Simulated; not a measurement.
Choice of functional: MgRh

```
Mg Rh
1.0
     3.09920    0.00000    0.00000
     0.00000    3.09920    0.00000
     0.00000    0.00000    3.09920
Mg Rh
1 1
Direct
  0.00000 0.00000 0.00000
  0.50000 0.50000 0.50000
```

Atom numbers follow the list: Mg1, Rh2.

The conventional cell has a = 3.099 Å, b = 3.099 Å, c = 3.099 Å, α = 90.00°, β = 90.00°, γ = 90.00°. Around Mg (atom 1) lie 8 Rh at 2.68 Å. Rh (atom 2) has 8 Mg at 2.68 Å as nearest neighbours.

The cell is COD entry 1539836, as deposited and not checked against the literature; nothing was relaxed.

Spin polarisation is left out, and whether a magnetic state lies lower isn't shown here.

One fixed cell is solved with several functionals by full-potential LAPW, scalar-relativistically. A positive pressure means that the functional wants a larger cell.

Settings: a Γ-centred 13×13×13 k mesh, Fermi–Dirac smearing of 0.05 eV, basis error target 0.25 meV/atom, no spin polarisation.

(1) One of the runs gave P (GPa) = -1.05, lowest level at Γ above −25 eV, from the valence-band top or, without a gap, the Fermi level (eV) = -7.30. Which setting was it?
A. r²SCAN
B. PBEsol
C. LDA
D. PBE

## Answers

(1) A. The full set:
```
setting  P (GPa)  lowest level at Γ above −25 eV, from the valence-band top or, without a gap, the Fermi level (eV)
    PBE     2.70                                                                                              -6.97
    LDA    -6.24                                                                                              -6.99
 PBEsol    -1.93                                                                                              -6.99
 r²SCAN    -1.05                                                                                              -7.30
```

Time and hardware: 4 timed runs behind this (inputs of 2 atoms) needed 21 to 27 s of wall time each, on one thread (processor not recorded). The program was a development build.
